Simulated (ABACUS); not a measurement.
Write the native input for ABACUS 3.10.1 that does the following.

```yaml
Task: single point
Functional: PBE
Potentials_or_basis: PseudoDojo NC SR 0.4.1 PBE standard
Cutoff: 1184 eV
Density_cutoff: 4735 eV
Basis: plane waves
k_mesh: 9 × 9 × 5
Occupations: fermi-dirac, width 0.05 eV
Spin: no spin polarisation
Radial_cutoff_of_the_potentials_pseudo_rcut: 10 bohr
SCF_threshold_on_the_density: 1e-08
Max_SCF_steps: 100
Eigensolver: dav
Mixing: broyden
Mixing_share: 0.7
Symmetry_key: 1
```

The system is TiSe2.

```
Se Ti
1.0
     3.53600    0.00000    0.00000
    -1.76800    3.06227    0.00000
     0.00000    0.00000    6.00400
Se Ti
2 1
Direct
  0.67909 0.33728 0.74300
  0.33424 0.67210 0.25542
  0.99715 0.97833 0.00430
```

The cell isn't the ideal one: atoms moved at random, drawn with an rms of 0.05 Å.

These files were run (other wordings do the same):

INPUT

```
INPUT_PARAMETERS
suffix              TiSe2
calculation         scf
basis_type          pw
pseudo_dir          ./
symmetry            1
dft_functional      pbe
ecutwfc             87
pseudo_rcut         10
nspin               1
nbands              27
ks_solver           dav
smearing_method     fd
smearing_sigma      0.00367493
scf_thr             1e-08
scf_nmax            100
mixing_type         broyden
mixing_beta         0.7
cal_force           1
cal_stress          1
kpar                4
```

STRU

```
ATOMIC_SPECIES
Se 78.9710 Se.upf
Ti 47.8670 Ti.upf

LATTICE_CONSTANT
1.8897261246

LATTICE_VECTORS
3.5360000000 0.0000000000 0.0000000000
-1.7680000000 3.0622658278 0.0000000000
0.0000000000 0.0000000000 6.0040000000

ATOMIC_POSITIONS
Direct

Se
0.0
2
0.6790890000 0.3372840000 0.7430040000 1 1 1
0.3342420000 0.6720990000 0.2554240000 1 1 1

Ti
0.0
1
-0.0028520000 -0.0216690000 0.0042980000 1 1 1
```

KPT

```
K_POINTS
0
Gamma
9 9 5 0 0 0
```

Potentials or basis: PseudoDojo NC SR 0.4.1 PBE standard, plane waves.

The run is started by

```sh
$ OMP_NUM_THREADS=1 mpirun -np 4 abacus > log
```

It gave:

```json
{"Pressure": "1.5 GPa", "Largest force": "0.490 eV/Å", "Band gap on the k mesh": "none (metal or under the smearing width)"}
```

It took 100 s on 4 MPI ranks on Intel(R) Xeon(R) Gold 6455B (Sapphire Rapids), with other jobs on the host, peak memory 1.1 GiB a rank.
